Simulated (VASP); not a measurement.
# BaZn2P2 (I4/mmm) in VASP: convergence with k mesh

Aim: find how far k mesh must go before the results for BaZn2P2 settle, at PBEsol. This setting moves, with any that are tied to it; all else stays.

Everything below comes from runs of VASP 6.6.1. Logs are shortened: lines on timing, memory, paths and dates and some standing lists are left out, and cuts for length are marked.

### Step 1. Starting point

The structure is tetragonal, space group I4/mmm (No. 139). The conventional cell has a = 4.019 Å, b = 4.019 Å, c = 13.228 Å, α = 90.00°, β = 90.00°, γ = 90.00°. Around Ba (site symmetry 4/mmm) lie 8 P at 3.39 Å and 8 Zn at 3.87 Å. Zn (site symmetry -4m2) has 4 P at 2.49 Å and 4 Zn at 2.84 Å as nearest neighbours. Around P (site symmetry 4mm) lie 4 Zn at 2.49 Å.

### Step 2. With k mesh 2 × 2 × 2

Contents of INCAR:

```
PREC = Accurate
ENCUT = 600
EDIFF = 1E-7
ISMEAR = 0
SIGMA = 0.02
LREAL = False
LASPH = True
NELM = 60
ALGO = Fast
ISIF = 2
LWAVE = False
LCHARG = False
GGA = PS
NBANDS = 38
```

Contents of KPOINTS:

```
regular mesh
0
Gamma
  2 2 2
```

Contents of POSCAR:

```
BaZn2P2
1.0
   -2.0095000000      2.0095000000      6.6140000000
    2.0095000000     -2.0095000000      6.6140000000
    2.0095000000      2.0095000000     -6.6140000000
Ba Zn P
1 2 2
Direct
    0.0000000000      0.0000000000      0.0000000000
    0.2500000000      0.7500000000      0.5000000000
    0.7500000000      0.2500000000      0.5000000000
    0.6393000000      0.6393000000      0.0000000000
    0.3607000000      0.3607000000      0.0000000000
```

Potentials or basis: VASP PAW PBE potentials, release 64 (Ba_sv_GW, Zn_sv_GW, P_GW).

Run with:

```bash
> cat potpaw_PBE.64/Ba_sv_GW/POTCAR potpaw_PBE.64/Zn_sv_GW/POTCAR potpaw_PBE.64/P_GW/POTCAR > POTCAR
> mpirun -np 1 vasp_std > vasp.out
```

OUTCAR:

```text
PREC = Accurate
   ENCUT = 600
   EDIFF = 1E-7
   ISMEAR = 0
   LREAL = False
   LASPH = True
   NELM = 60
   ISIF = 2
   GGA = PS

 Found      4 irreducible k-points:

 Following reciprocal coordinates:
            Coordinates               Weight
  0.000000  0.000000  0.000000      1.000000
  0.500000 -0.000000  0.000000      4.000000
  0.500000  0.500000  0.000000      2.000000
  0.500000  0.500000  0.500000      1.000000
   k-points           NKPTS =      4   k-points in BZ     NKDIM =      4   number of bands    NBANDS=     38
   number of dos      NEDOS =    301   number of ions     NIONS =      5
   total plane-waves  NPLWV = 216000
   dimension x,y,z NGX =    60 NGY =   60 NGZ =   60
   dimension x,y,z NGXF=   120 NGYF=  120 NGZF=  120
   ions per type =               1   2   2
   NGX,Y,Z   is equivalent  to a cutoff of  13.86, 13.86, 13.86 a.u.
   NGXF,Y,Z  is equivalent  to a cutoff of  27.71, 27.71, 27.71 a.u.
 SYSTEM =  unknown system
   PREC   = accura    normal or accurate (medium, high low for compatibility)
   ISTART =      0    job   : 0-new  1-cont  2-samecut
   ICHARG =      2    charge: 1-file 2-atom 10-const
   ISPIN  =      1    spin polarized calculation?
   LNONCOLLINEAR =      F non collinear calculations
   LSORBIT =      F    spin-orbit coupling
   LASPH  =      T    aspherical Exc in radial PAW
   ENCUT  =  600.0 eV  44.10 Ry    6.64 a.u.  14.38 14.38 14.38*2*pi/ulx,y,z
   NELM   =     60;   NELMIN=  2; NELMDL= -5     # of ELM steps
   EDIFF  = 0.1E-06   stopping-criterion for ELM
   LREAL  =      F    real-space projection
   EDIFFG = 0.1E-05   stopping-criterion for IOM
   NSW    =      0    number of steps for IOM
   IBRION =     -1    ionic relax: 0-MD 1-quasi-New 2-CG
   NFREE  =      0    steps in history (QN), initial steepest desc. (CG)
   ISIF   =      2    stress and relaxation
   ISYM   =      2    0-nonsym 1-usesym 2-fastsym
   POTIM  = 0.5000    time-step for ionic-motion
   TEBEG  =    0.0;   TEEND  =   0.0 temperature during run
   PSTRESS=    0.0 pullay stress
   NELECT =      60.0000    total number of electrons
   NUPDOWN=      -1.0000    fix difference up-down
   EMIN   =  10.00;   EMAX   =-10.00  energy-range for DOS
   EFERMI =   0.00;   METHOD = LEGACY
   ISMEAR =     0;   SIGMA  =   0.02  broadening in eV -4-tet -1-fermi 0-gaus
   EFERMI_NEDOS =   21; number of points for ismear=-14 and -15
   IALGO  =     68    algorithm
   IMIX   =      4    mixing-type and parameters
     AMIX     =   0.40;   BMIX     =  1.00
     AMIX_MAG =   1.60;   BMIX_MAG =  1.00
  volume/ion in A,a.u.               =      21.37       144.19
  Fermi-wavevector in a.u.,A,eV,Ry     =   1.350699  2.552451 24.822295  1.824387
  Thomas-Fermi vector in A             =   2.478182
   LORBIT       =      0    0 simple, 1 ext, 2 COOP (PROOUT), +10 PAW based schemes
   GGA     = PS    functional components
   LHFCALC =     F    Hartree Fock is set to
   AEXX    =    0.0000 exact exchange contribution
   IVDW    =     0    specifies the selected vdW correction
   LEPSILON=     F    determine dielectric tensor
   LRPA    =     F    only Hartree local field effects (RPA)
 non-spin polarized calculation
 RMM-DIIS sequential band-by-band and
 Gauss-broadening in eV      SIGMA  =   0.02
  energy-cutoff  :      600.00
  volume of cell :      106.83
 maximum number of plane-waves:      3608
 NGX is ok and might be reduce to    60
   NGX = 29   NGY = 29   NGZ = 29

 number of electron      60.0000014 magnetization

 Free energy of the ion-electron system (eV)
  ---------------------------------------------------
  ext. energy  EPLUGINS =         0.00000000
  ---------------------------------------------------
  free energy    TOTEN  =       -20.35606248 eV

  energy without entropy =      -20.35606248  energy(sigma->0) =      -20.35606248

 E-fermi :   5.7066     XC(G=0): -10.4593

 val. band max:        5.6202615087   @ k =   0.5000   0.5000   0.5000
 cond. band min:       5.7937591983   @ k =   0.0000   0.0000   0.0000
 fundamental gap:      0.1734976897
 Fermi energy:         5.7065904956

 k-point     1 :       0.0000    0.0000    0.0000
  band No.  band energies     occupation
      1    -120.2619      2.00000
      2    -120.2599      2.00000
      3     -74.5982      2.00000
      4     -74.5982      2.00000
      5     -74.5911      2.00000
      6     -74.5911      2.00000
[... 30 lines left out ...]
     37      12.7670      0.00000
     38      16.4553      0.00000

 k-point     2 :       0.5000   -0.0000    0.0000
  band No.  band energies     occupation
      1    -120.2608      2.00000
      2    -120.2608      2.00000
      3     -74.5948      2.00000
      4     -74.5948      2.00000
      5     -74.5946      2.00000
      6     -74.5946      2.00000
[... 30 lines left out ...]
     37      12.2451      0.00000
     38      17.0854      0.00000

 k-point     3 :       0.5000    0.5000    0.0000
  band No.  band energies     occupation
      1    -120.2612      2.00000
      2    -120.2612      2.00000
      3     -74.5995      2.00000
      4     -74.5994      2.00000
      5     -74.5907      2.00000
      6     -74.5905      2.00000
[... 30 lines left out ...]
     37      17.2072      0.00000
     38      17.2111      0.00000

 k-point     4 :       0.5000    0.5000    0.5000
  band No.  band energies     occupation
      1    -120.2611      2.00000
      2    -120.2599      2.00000
      3     -74.5982      2.00000
      4     -74.5982      2.00000
      5     -74.5908      2.00000
      6     -74.5908      2.00000
[... 30 lines left out ...]
     37      11.5086      0.00000
     38      11.9701      0.00000

------------------------ aborting loop because EDIFF is reached ----------------------------------------

  FORCE on cell =-STRESS in cart. coord.  units (eV):
  Direction    XX          YY          ZZ          XY          YZ          ZX
  --------------------------------------------------------------------------------------
  -------------------------------------------------------------------------------------
  Total        0.1106343      0.1106343     -5.7532010      0.0000000      0.0000000      0.0000000
  in kB        1.6592054      1.6592054    -86.2819445      0.0000000      0.0000000      0.0000000
  external PRESSURE =     -27.6545112 kB  Pullay stress =       0.0000000 kB

 VOLUME and BASIS-vectors are now :
 -----------------------------------------------------------------------------
  energy-cutoff  :      600.00
  volume of cell :      106.83
      direct lattice vectors                 reciprocal lattice vectors
    -2.009500000  2.009500000  6.614000000     0.000000000  0.248818114  0.075597218
     2.009500000 -2.009500000  6.614000000     0.248818114  0.000000000  0.075597218
     2.009500000  2.009500000 -6.614000000     0.248818114  0.248818114  0.000000000

 POSITION                                       TOTAL-FORCE (eV/Angst)
 -----------------------------------------------------------------------------------
      0.00000      0.00000      0.00000         0.000000      0.000000      0.000000
      2.00950      0.00000      3.30700         0.000000      0.000000     -0.000000
      0.00000      2.00950      3.30700         0.000000      0.000000      0.000000
      0.00000      0.00000      8.45666        -0.000000     -0.000000     -0.165929
      0.00000      0.00000      4.77134        -0.000000     -0.000000      0.165929
 -----------------------------------------------------------------------------------
    total drift:                               -0.000000     -0.000000      0.000000

  FREE ENERGIE OF THE ION-ELECTRON SYSTEM (eV)
  ---------------------------------------------------
  free  energy   TOTEN  =       -20.3560624806 eV

  energy  without entropy=      -20.3560624806  energy(sigma->0) =      -20.35606248
```

It took 4.9 min on 1 thread of Intel Xeon Platinum 8559C (Emerald Rapids), shared host; peak memory 0.51 GiB.

Results:

| Quantity | Value |
| --- | --- |
| Free energy | -20.3561 eV |
| Pressure | -2.8 GPa |
| Largest force | 0.166 eV/Å |
| Band gap on the k mesh | none (metal or under the smearing width) |

### Step 3. With k mesh 3 × 3 × 3

INCAR is that of step 2.

Contents of KPOINTS:

```
regular mesh
0
Gamma
  3 3 3
```

POSCAR is that of step 2.

Potentials or basis: VASP PAW PBE potentials, release 64 (Ba_sv_GW, Zn_sv_GW, P_GW).

Run with:

```bash
> cat potpaw_PBE.64/Ba_sv_GW/POTCAR potpaw_PBE.64/Zn_sv_GW/POTCAR potpaw_PBE.64/P_GW/POTCAR > POTCAR
> mpirun -np 1 vasp_std > vasp.out
```

Run time: 6.4 min. Hardware: 1 thread of Intel Xeon Platinum 8559C (Emerald Rapids), shared host; peak memory 0.52 GiB.

Results:

```yaml
Free_energy: -21.3323 eV
Pressure: -3.6 GPa
Largest_force: 0.057 eV/Å
Band_gap_on_the_k_mesh: none (metal or under the smearing width)
```

### Step 4. With k mesh 4 × 4 × 4

INCAR is that of step 3.

Contents of KPOINTS:

```
regular mesh
0
Gamma
  4 4 4
```

POSCAR is that of step 3.

Run with:

```bash
> cat potpaw_PBE.64/Ba_sv_GW/POTCAR potpaw_PBE.64/Zn_sv_GW/POTCAR potpaw_PBE.64/P_GW/POTCAR > POTCAR
> mpirun -np 1 vasp_std > vasp.out
```

Run time: 9.7 min. Hardware: 1 thread of Intel Xeon Platinum 8559C (Emerald Rapids), shared host; peak memory 0.54 GiB.

Results:

| Quantity | Value |
| --- | --- |
| Free energy | -21.5798 eV |
| Pressure | -3.5 GPa |
| Largest force | 0.107 eV/Å |
| Band gap on the k mesh | none (metal or under the smearing width) |

### Step 5. With k mesh 5 × 5 × 5

INCAR is that of step 4.

Contents of KPOINTS:

```
regular mesh
0
Gamma
  5 5 5
```

POSCAR is that of step 4.

Run with:

```bash
> cat potpaw_PBE.64/Ba_sv_GW/POTCAR potpaw_PBE.64/Zn_sv_GW/POTCAR potpaw_PBE.64/P_GW/POTCAR > POTCAR
> mpirun -np 1 vasp_std > vasp.out
```

It took 13 min on 1 thread of Intel Xeon Platinum 8559C (Emerald Rapids), shared host; peak memory 0.55 GiB.

No converged result was reached.

### Step 6. With k mesh 7 × 7 × 7

INCAR is that of step 5.

Contents of KPOINTS:

```
regular mesh
0
Gamma
  7 7 7
```

POSCAR is that of step 5.

Potentials or basis: VASP PAW PBE potentials, release 64 (Ba_sv_GW, Zn_sv_GW, P_GW).

Run with:

```bash
> cat potpaw_PBE.64/Ba_sv_GW/POTCAR potpaw_PBE.64/Zn_sv_GW/POTCAR potpaw_PBE.64/P_GW/POTCAR > POTCAR
> mpirun -np 1 vasp_std > vasp.out
```

It took 19 min on 1 thread of Intel Xeon Platinum 8559C (Emerald Rapids), shared host.

The calculation hadn't finished when its time ran out.

### Step 7. With k mesh 8 × 8 × 8

INCAR is that of step 6.

Contents of KPOINTS:

```
regular mesh
0
Gamma
  8 8 8
```

POSCAR is that of step 6.

Run with:

```bash
> cat potpaw_PBE.64/Ba_sv_GW/POTCAR potpaw_PBE.64/Zn_sv_GW/POTCAR potpaw_PBE.64/P_GW/POTCAR > POTCAR
> mpirun -np 1 vasp_std > vasp.out
```

Wall time 27 min (1 thread of Intel Xeon Platinum 8559C (Emerald Rapids), shared host).

The calculation hadn't finished when its time ran out.

### Step 8. Result

```csv
k mesh,"energy less the tightest run, at zero smearing (meV/atom)",pressure (GPa),largest force (eV/Å),SCF cycles,CPU time (s),peak memory (GiB)
2 × 2 × 2,244.74,-2.77,0.166,58,290,0.51
3 × 3 × 3,49.57,-3.58,0.057,58,380,0.52
4 × 4 × 4,0.00,-3.48,0.107,46,580,0.54
5 × 5 × 5,not converged,-,-,-,-,-
7 × 7 × 7,timed out after 1100 s,-,-,-,-,-
8 × 8 × 8,timed out after 1600 s,-,-,-,-,-
```

Against the tightest run, the pressure stays within 0.1 GPa from 3 × 3 × 3 on. Not settled before the last step: the energy (to 1 meV/atom), the largest force (to 0.005 eV/Å). Meshes of other sizes hit other points, so gaps and Fermi surfaces needn't settle smoothly. The tightest run that finished is the yardstick and may itself not be fully converged.

Caveats: all runs use coarse meshes; the PAW data sets were made with another functional, which shifts forces and pressure a little.
